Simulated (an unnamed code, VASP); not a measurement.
One calculation of CaF2, two programs

```xyz
3
Lattice="0.0000 2.7313 2.9497 2.7313 0.0000 2.9497 2.7313 2.7313 0.0000" Properties=species:S:1:pos:R:3 pbc="T T T"
Ca    0.0000    0.0000    0.0000
F     1.3656    1.3656    1.4749
F     4.0969    4.0969    4.4246
```

Change from the starting cell: strain +0.000 along x and y, +0.080 along z, atoms carried along.

Alike in both runs: task single point; functional PBEsol; k mesh 8 × 8 × 8; occupations gaussian, width 0.05 eV; no spin polarisation.

```csv
,VASP,unnamed code
version,VASP 6.6.1,unnamed code
potentials or method,"VASP PAW PBE potentials, release 64 (Ca_sv, F)","scalar-relativistic, plane waves, PAW"
plane-wave cutoff (eV),520,420
valence electrons in the cell,24,24
```

|  | VASP | unnamed code | unnamed code less VASP |
| --- | --- | --- | --- |
| gap on the k mesh at the Fermi level (eV) | 6.40 | 6.42 | +0.019 |
| least direct gap on the mesh (eV) | 6.63 | 6.65 | +0.019 |
| pressure (GPa) | -6.8 | -6.9 | -0.12 |
| largest component of the traceless stress (GPa) | 5.63 | 5.68 | +0.052 |

The functional is the same, so the differences come from potentials, cutoffs and numerics.

Caveats: the PAW data sets were made with another functional, which shifts forces and pressure a little (VASP). A k mesh can miss the band edges.

Cost of the runs:

|  | VASP | unnamed code |
| --- | --- | --- |
| wall time | not given | 1.6 s |
| run on | 1 core | 1 thread |
| processor | Intel Xeon Platinum 8488C (Sapphire Rapids) | not recorded |
| launch command | `mpirun -np 1 vasp_std > vasp.out` | `dft run input.yaml --threads 1 --pin off --max-ram 1228MiB --backend cpu --events-out ev --progress --plain --runs-dir out` |

Each time is that of a single run on a host shared with other jobs, which can slow it. A time includes anything else that the run computed. The unnamed code was a development build.
